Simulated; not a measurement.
## Deforming HfIr3

```xyz
4
Lattice="3.9260 0.0000 0.0000 0.0000 3.9260 0.0000 0.0000 0.0000 3.9260" Properties=species:S:1:pos:R:3 pbc="T T T"
Hf    0.0000    0.0000    0.0000
Ir    0.0000    1.9630    1.9630
Ir    1.9630    0.0000    1.9630
Ir    1.9630    1.9630    0.0000
```

Atoms are numbered in the order listed.

The geometry is COD entry 1522740, unchecked; take it as a test cell.

Spin polarisation is left out, and whether a magnetic state lies lower isn't shown here.

No spin–orbit coupling, which matters for the heavy atoms here.

Theory: DFT, LDA, all-electron LAPW, scalar-relativistic.

Settings: a Γ-centred 11×11×11 k mesh, Fermi–Dirac smearing of 0.05 eV, basis error target 1 meV/atom, no spin polarisation.

The unchanged cell is at -6.26 GPa.

In a metal, stresses and small energies carry noise from the k mesh.

x, y and z are the Cartesian axes of the cell as listed; fractional coordinates follow a strain, and an engineering shear is twice the off-diagonal strain component.

Q: One change gave: energy change +12 meV/atom; stress change (xx, yy, zz, yz, xz, xy) 0.45, 0.45, 0.45, 4.38, 4.38, 4.38 GPa, compression positive. Which change was it?
A. equal xy, yz and zx engineering shear strains of -2 %
B. equal xy, yz and zx engineering shear strains of +2 %
C. equal xy, yz and zx engineering shear strains of -1 %
D. equal xy, yz and zx engineering shear strains of +1 %

A: A. For equal xy, yz and zx engineering shear strains of -1 %: energy change +3 meV/atom; stress change (xx, yy, zz, yz, xz, xy) 0.11, 0.11, 0.11, 2.20, 2.20, 2.20 GPa, compression positive. For equal xy, yz and zx engineering shear strains of +1 %: energy change +3 meV/atom; stress change (xx, yy, zz, yz, xz, xy) 0.11, 0.11, 0.11, -2.21, -2.21, -2.21 GPa, compression positive. For equal xy, yz and zx engineering shear strains of +2 %: energy change +12 meV/atom; stress change (xx, yy, zz, yz, xz, xy) 0.46, 0.46, 0.46, -4.42, -4.42, -4.42 GPa, compression positive.

Time and hardware: 5 timed runs behind this (inputs of 4 atoms) took 2 to 8.7 min of wall time each (median 8.2 min), on one thread of Arm Neoverse V1 or Intel Xeon 6975P-C (Granite Rapids). Launch command: `dft run input.yaml --threads 1 --pin off --max-ram 4096MiB --backend cpu --events-out ev --progress --plain --runs-dir out`. The hosts were shared with other jobs. The program was a development build.
